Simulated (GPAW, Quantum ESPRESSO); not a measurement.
This is a calculation of TePtSe for GPAW 26.7.0 (ASE script). Atoms were shifted at random by some hundredths of an Å from the given cell, which wasn't relaxed again for these runs. The cell comes from a database or a generator and needn't be the stable form of this composition.

run.py

```python
from ase import Atoms
from ase.dft.bandgap import bandgap
from ase.io import write
from ase.units import GPa
from gpaw import GPAW, PW, setup_paths

setup_paths.insert(0, '.')

atoms = Atoms(['Pt', 'Te', 'Se'],
              cell=[[3.9076674072, 0.0, 0.0],
                    [-1.9538337036, 3.3841392442, 0.0],
                    [0.0, 0.0, 5.34241448]],
              scaled_positions=[[0.321492, 0.662882, 0.994804],
                                [0.005954, 0.013396, 0.253773],
                                [0.669216, 0.329182, 0.750928]],
              pbc=True)

calc = GPAW(mode=PW(600),
            xc='PBEsol',
            kpts={'size': (8, 8, 5), 'gamma': True},
            occupations={'name': 'fermi-dirac', 'width': 0.05},
            nbands=26,
            convergence={'density': 1e-05, 'energy': 1e-05},
            maxiter=150,
            txt='gpaw.txt')
atoms.calc = calc
energy = atoms.get_potential_energy()
forces = atoms.get_forces()
stress = atoms.get_stress()
calc.write('gs.gpw')
write('result.traj', atoms)
print(f'Energy: {energy:.6f} eV')
print('Forces (eV/A):')
print(forces.round(4))
print('Stress (GPa):', (stress / GPa).round(3))
print('Fermi level:', round(calc.get_fermi_level(), 4), 'eV')
print(f'Gap: {bandgap(calc)[0]:.4f} eV, direct: {bandgap(calc, direct=True)[0]:.4f} eV')
```

Potentials or basis: PAW data sets generated in the run's folder for this functional, pw.

Command:

```sh
$ gpaw-setup -f PBEsol Pt Se Te
$ OMP_NUM_THREADS=1 python run.py
```

Problem. Set up the same calculation for Quantum ESPRESSO 7.5. Potentials or basis there: GBRV 1.5 PBEsol, cutoff 612 eV.

Solution. As run (cutoffs and basis follow the program's own potentials, and thresholds, step limits or extra output files can differ):

pw.in

```
&CONTROL
  calculation = 'scf'
  prefix = 'pwscf'
  outdir = './tmp'
  pseudo_dir = './pseudo'
  tprnfor = .true.
  tstress = .true.
  disk_io = 'nowf'
/
&SYSTEM
  ibrav = 0
  nat = 3
  ntyp = 3
  ecutwfc = 45
  ecutrho = 360
  nbnd = 21
  occupations = 'smearing'
  smearing = 'fd'
  degauss = 0.00367493
/
&ELECTRONS
  conv_thr = 6d-10
  electron_maxstep = 120
  mixing_beta = 0.5
/
ATOMIC_SPECIES
Pt   195.0840 pt_pbesol_v1.4.uspp.F.UPF
Te   127.6000 te_pbesol_v1.uspp.F.UPF
Se    78.9710 se_pbesol_v1.uspp.F.UPF
CELL_PARAMETERS angstrom
   3.9076674072    0.0000000000    0.0000000000
  -1.9538337036    3.3841392442    0.0000000000
   0.0000000000    0.0000000000    5.3424144800
ATOMIC_POSITIONS crystal
Pt     0.3214920000    0.6628820000    0.9948040000
Te     0.0059540000    0.0133960000    0.2537730000
Se     0.6692160000    0.3291820000    0.7509280000
K_POINTS automatic
8 8 5 0 0 0
```

Potentials or basis: GBRV 1.5 PBEsol.

Run with:

```console
$ OMP_NUM_THREADS=1 mpirun -n 2 pw.x -nk 2 -in pw.in > pw.out
```

Both were run:

|  | GPAW | Quantum ESPRESSO |
| --- | --- | --- |
| Pressure | -3.1 GPa | -2.2 GPa |
| Energy over the undisturbed cell | 10.0 meV/atom | 11.7 meV/atom |

Pressure is positive in compression.

Wall-clock times with 3 atoms in the input: PBEsol single point in Quantum ESPRESSO, 54 s on 2 MPI ranks of Intel Xeon 6975P-C (Granite Rapids). Time covers all that its run computed. The hosts were shared with other jobs.
